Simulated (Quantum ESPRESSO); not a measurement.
TbO2:

```xyz
3
Lattice="0.0000 2.6100 2.6100 2.6100 0.0000 2.6100 2.6100 2.6100 0.0000" Properties=species:S:1:pos:R:3 pbc="T T T"
Tb    0.0000    0.0000    0.0000
O     3.9150    3.9150    3.9150
O     1.3050    1.3050    1.3050
```

* Program: Quantum ESPRESSO 7.5
* Task: phonons
* Functional: PBE
* Potentials or basis: JTH 2.0 PBE
* Cutoff: 707 eV
* Density cutoff: 4245 eV
* k mesh: 8 × 8 × 8
* Occupations: methfessel-paxton, width 0.2 eV
* Spin: collinear spin, ferromagnetic start
* Starting moments: [6.0, 0.0, 0.0] μB
* Mixing beta: 0.3
* Most SCF iterations: 120
* SCF threshold: 6e-10 Ry

The cell and the atoms were relaxed first, to 12.96 Å³/atom (a = 3.802 Å, b = 3.802 Å, c = 3.802 Å, α = 60.00°, β = 60.00°, γ = 60.00°), and the response was taken there.

The first run showed a gap, so the response started from a second, tighter run with fixed occupations.

Question: Where do the zone-centre optical modes lie?

Answer: T1u at 259 cm⁻¹ (IR); T2g at 452 cm⁻¹ (Raman).

Optical modes at Γ, degenerate ones joined:
```
cm⁻¹  components  symmetry  active in  IR intensity, summed ((D/Å)²/amu)
 259           3       T1u         IR                              83.49
 452           3       T2g      Raman                               0.00
```

Zone-centre frequencies without and with the macroscopic field along z (cm⁻¹):
```csv
,optical modes in rising order
without,259 259 259 452 452 452
with the field,259 259 399 452 452 452
```

Born effective charge tensors (e):
atom 1, Tb
```
5.67 0.00 0.00
0.00 5.67 0.00
0.00 0.00 5.67
```
atom 2, O
```
-2.83  0.00  0.00
 0.00 -2.83  0.00
 0.00  0.00 -2.83
```
atom 3, O
```
-2.83  0.00  0.00
 0.00 -2.83  0.00
 0.00  0.00 -2.83
```

Caveat: the mesh is thin for the dielectric tensor, Born charges and intensities, which usually come out too large; the magnetic or orbital state may not be the lowest; the gap is small at this level, which inflates the dielectric constant; on a mesh that holds Γ this program's dielectric tensor can be off by some percent beyond the error of the mesh; spin-orbit coupling is left out, which moves the levels of the heavy elements; without U or exact exchange the f levels are misplaced, which can close gaps and shift moments and volumes.

The PBE phonon run behind this took 10 min (wall time) on 4 MPI ranks of AMD EPYC 9R45 (Zen 5). The host was shared, so the time is rough.
